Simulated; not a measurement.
Gradients around a point defect in SiO2 with Au replacing Si

Defect: Au replacing Si, cell charge -1, 54 atoms; a supercell of SiO2 (quartz type, P3_121) built from a COD entry, with the ions relaxed around the defect (PBE).

```cif
data_Si17AuO36
_symmetry_space_group_name_H-M 'C2'
_symmetry_Int_Tables_number 5
_cell_length_a 8.5144
_cell_length_b 14.7474
_cell_length_c 10.8182
_cell_angle_alpha 90.000
_cell_angle_beta 90.000
_cell_angle_gamma 90.000
loop_
_atom_site_label
_atom_site_type_symbol
_atom_site_symmetry_multiplicity
_atom_site_Wyckoff_symbol
_atom_site_fract_x
_atom_site_fract_y
_atom_site_fract_z
Au Au 2 b 0.5000 0.3249 0.5000
Si2 Si 2 a 0.5000 0.3205 0.0000
Si3 Si 2 b 0.5000 0.9866 0.5000
Si4 Si 2 a 0.5000 0.0077 0.0000
Si5 Si 2 b 0.5000 0.6578 0.5000
Si6 Si 2 a 0.5000 0.6475 0.0000
Si7 Si 4 c 0.7375 0.0867 0.3395
Si8 Si 4 c 0.7326 0.0900 0.8274
Si9 Si 4 c 0.6996 0.7640 0.3256
Si10 Si 4 c 0.7282 0.7531 0.8332
Si11 Si 4 c 0.2462 0.9113 0.3191
Si12 Si 4 c 0.2387 0.9247 0.8413
O19 O 4 c 0.8052 0.0147 0.2386
O20 O 4 c 0.7896 0.0145 0.7288
O21 O 4 c 0.2847 0.1884 0.2376
O22 O 4 c 0.2867 0.1843 0.7252
O23 O 4 c 0.3308 0.8539 0.2076
O24 O 4 c 0.3359 0.8516 0.7607
O25 O 4 c 0.6326 0.9242 0.5650
O26 O 4 c 0.6477 0.9470 0.0426
O27 O 4 c 0.1449 0.0924 0.5417
O28 O 4 c 0.1396 0.0871 0.0598
O29 O 4 c 0.7142 0.2965 0.5518
O30 O 4 c 0.6352 0.2570 0.0609
O31 O 4 c 0.5699 0.0520 0.3919
O32 O 4 c 0.5587 0.0690 0.8839
O33 O 4 c 0.5369 0.7184 0.3775
O34 O 4 c 0.5697 0.7103 0.8918
O35 O 4 c 0.5882 0.3510 0.3346
O36 O 4 c 0.5753 0.3852 0.8946
```

One atom of each set is listed; the run and its k-mesh use a cell of 54 atoms with edges of 8.51, 8.51, 10.82 Å.

All values are calculated (DFT, PBE, plane waves and PAW, scalar-relativistic, 420 eV cutoff, Γ-centred 3×3×2 k-points, Fermi–Dirac smearing 0.01 eV, cell charge -1), not measured.

V_zz is the principal component of the electric field gradient with the largest magnitude, η = (V_xx − V_yy)/V_zz and C_Q = eQV_zz/h.

Moments used: Q(197Au) = 547.0 mb; Q(17O) = -25.58 mb. A dash for C_Q marks nuclei without such a moment.

The last gradient column comes from a run on the pure host: its own cell of 9 atoms at the same lattice, PBE, 6×6×5 k-points, ions relaxed with PBE. Small differences can come from the two k-meshes.

**Question.** List the sites by distance from the defect with their parameters.

**Answer.** The run is not spin-polarised.

```
site  atoms alike  distance (Å)  to the next image (Å)  V_zz (10²¹ V/m²)     η  C_Q (MHz)  V_zz (η) in the pure host
  Au            1          0.00                   8.51              7.13  0.99       94.2             Si 0.63 (0.56)
 O29            2          1.95                   6.73             12.69  0.36      -7.85                9.34 (0.25)
 O35            2          1.98                   7.98             11.52  0.75      -7.13                9.34 (0.25)
Si11            2          3.14                   6.76             -2.77  0.21          –                0.63 (0.56)
 Si9            2          3.30                   6.31              2.56  0.71          –                0.63 (0.56)
 O25            2          3.52                   5.63             10.51  0.10      -6.50                9.34 (0.25)
 O22            2          3.68                   6.32             10.22  0.06      -6.32                9.34 (0.25)
 O21            2          3.93                   6.53              9.58  0.14      -5.92                9.34 (0.25)
 O24            2          4.04                   6.33              9.05  0.35      -5.60                9.34 (0.25)
 O20            2          4.14                   5.76              9.50  0.37      -5.87                9.34 (0.25)
 O27            2          4.16                   4.59              8.99  0.21      -5.56                9.34 (0.25)
 O31            2          4.23                   5.10              9.02  0.30      -5.58                9.34 (0.25)
 O28            2          6.25                   6.66              9.46  0.27      -5.85                9.34 (0.25)
 Si6            1          7.20                   7.20              1.36  0.15          –                0.63 (0.56)
```

The nearest sites are listed, then the nearest (where missing) and the farthest of each element: 14 of 30 sites, with |V_zz| up to 9.69 on the others.

Against the pure host, among the host's own atoms, the gradient tensor moves most on O35 at 1.98 Å, by 6.03 along its most changed direction (V_zz from 9.34 to 11.52); on Si6, the farthest listed (7.20 Å), it moves by 0.73. On Si11 the largest value lies along another axis than in the host, so the two V_zz can't be compared directly.

The impurity has 4 O at 1.95–1.98 Å.

The defect repeats with the cell of 54 atoms, so it feels its images. O27, O28 and Si6 lie about as near to a second image as to the first, so V_zz and η there (zeros too) aren't those beside a lone defect. The relaxation keeps the site symmetry 2 of the start, so the impurity can move only along its axis; a start off the site could end lower. A uniform background compensates the cell's charge. Spin–orbit coupling is left out, which by the program's warning shifts gradients at and beside heavy atoms such as Au by some per cent, and by up to a factor of two. Where η is near 1 the sign of V_zz means little.

Run times: of two timed runs behind this (inputs of 9 to 54 atoms), the shorter needed 70 s of wall time and the longer 11 min, on one thread of Arm Neoverse N1 or Intel Xeon 6975P-C (Granite Rapids). Launch command: `dft run input.yaml --threads 1 --pin off --max-ram 3072MiB --backend cpu --events-out ev --progress --plain --runs-dir out`. The machines were shared with other jobs. The program was a development build.
